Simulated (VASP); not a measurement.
Set up this calculation in VASP 6.6.1, as an ASE script.

```
Task                   : relaxation of the atoms
Functional             : SCAN
Dispersion             : D3(BJ)
Potentials or basis    : VASP PAW PBE potentials, release 54 (Ru_pv, Si)
Cutoff                 : 520 eV
Occupations            : tetrahedron
Spin                   : no spin polarisation
k-point spacing        : 0.3
Optimiser              : LBFGS
Further INCAR settings : LASPH = .FALSE.; ALGO = Normal; EDIFF = 1.00e-07
```

The structure of SiRu lies in SiRu.cif:

```cif
data_SiRu
_cell_length_a 3.14129943
_cell_length_b 3.14129943
_cell_length_c 3.14129943
_cell_angle_alpha 90.00000000
_cell_angle_beta 90.00000000
_cell_angle_gamma 90.00000000
_space_group_name_H-M_alt 'Pm-3m'
_space_group_name_Hall '-P 4 2 3'
_space_group_IT_number 221
loop_
_space_group_symop_operation_xyz
'x,y,z'
'-x,-y,-z'
'-y,x,z'
'y,-x,-z'
'-x,-y,z'
'x,y,-z'
'y,-x,z'
'-y,x,-z'
'x,-y,-z'
'-x,y,z'
'-y,-x,-z'
'y,x,z'
'-x,y,-z'
'x,-y,z'
'y,x,-z'
'-y,-x,z'
'z,x,y'
'-z,-x,-y'
'z,-y,x'
'-z,y,-x'
'z,-x,-y'
'-z,x,y'
'z,y,-x'
'-z,-y,x'
'-z,x,-y'
'z,-x,y'
'-z,-y,-x'
'z,y,x'
'-z,-x,y'
'z,x,-y'
'-z,y,x'
'z,-y,-x'
'y,z,x'
'-y,-z,-x'
'x,z,-y'
'-x,-z,y'
'-y,z,-x'
'y,-z,x'
'-x,z,y'
'x,-z,-y'
'-y,-z,x'
'y,z,-x'
'-x,-z,-y'
'x,z,y'
'y,-z,-x'
'-y,z,x'
'x,-z,y'
'-x,z,-y'
loop_
_atom_site_label
_atom_site_type_symbol
_atom_site_symmetry_multiplicity
_atom_site_Wyckoff_symbol
_atom_site_fract_x
_atom_site_fract_y
_atom_site_fract_z
_atom_site_occupancy
Ru1 Ru 1 a 0.0000000000 0.0000000000 0.0000000000 1
Si1 Si 1 b 0.5000000000 0.5000000000 0.5000000000 1
```

The cell comes from a database or a generator and needn't be the stable form of this composition.

The cell isn't the ideal one: volume scaled by 1.25.

These files were run (other wordings do the same):

run.py

```python
from ase.calculators.vasp import Vasp
from ase.io import read
from ase.optimize import LBFGS

atoms = read('SiRu.cif', primitive_cell=True, subtrans_included=False)
calc = Vasp(
    directory='calc',
    xc='scan',
    pp='PBE',
    setups='recommended',
    pp_version='54',
    prec='Accurate',
    encut=520,
    ediff=1e-07,
    ismear=-5,
    sigma=0.05,
    lreal=False,
    lasph=False,
    nelm=100,
    algo='Normal',
    isif=2,
    lwave=True,
    lcharg=False,
    lmixtau=True,
    ivdw=12,
    kspacing=0.3,
)
atoms.calc = calc
opt = LBFGS(atoms, trajectory='relax.traj')
converged = opt.run(fmax=0.01, steps=40)
print('converged:', converged)

print('energy (eV):', atoms.get_potential_energy())
print('free energy (eV):', atoms.get_potential_energy(force_consistent=True))
print('forces (eV/A):')
print(atoms.get_forces())
print('stress (eV/A^3, Voigt):', atoms.get_stress())
print('Fermi level (eV):', calc.get_fermi_level())
print('cell (A, degrees):', atoms.cell.cellpar())
print('volume (A^3):', atoms.get_volume())
print('scaled positions:')
print(atoms.get_scaled_positions())
```

Potentials or basis: VASP PAW PBE potentials, release 54 (Ru_pv, Si).

Command:

```sh
$ python run.py
```

It gave:

```json
{
  "Pressure after relaxing": "-41.1 GPa",
  "Band gap on the k mesh": "none (metal or under the smearing width)",
  "Dispersion energy per atom": "-0.142 eV"
}
```

Caveat: the relaxation stopped at its first step, so nothing moved; the PAW data sets were made with another functional, which shifts forces and pressure a little; pairwise dispersion overbinds metals, which lowers pressure and volume; tetrahedron occupations give inexact forces and stress in metals.

It took 24 s on 1 thread of Intel(R) Xeon(R) Platinum 8488C (Sapphire Rapids), with other jobs on the host, peak memory 0.14 GiB.
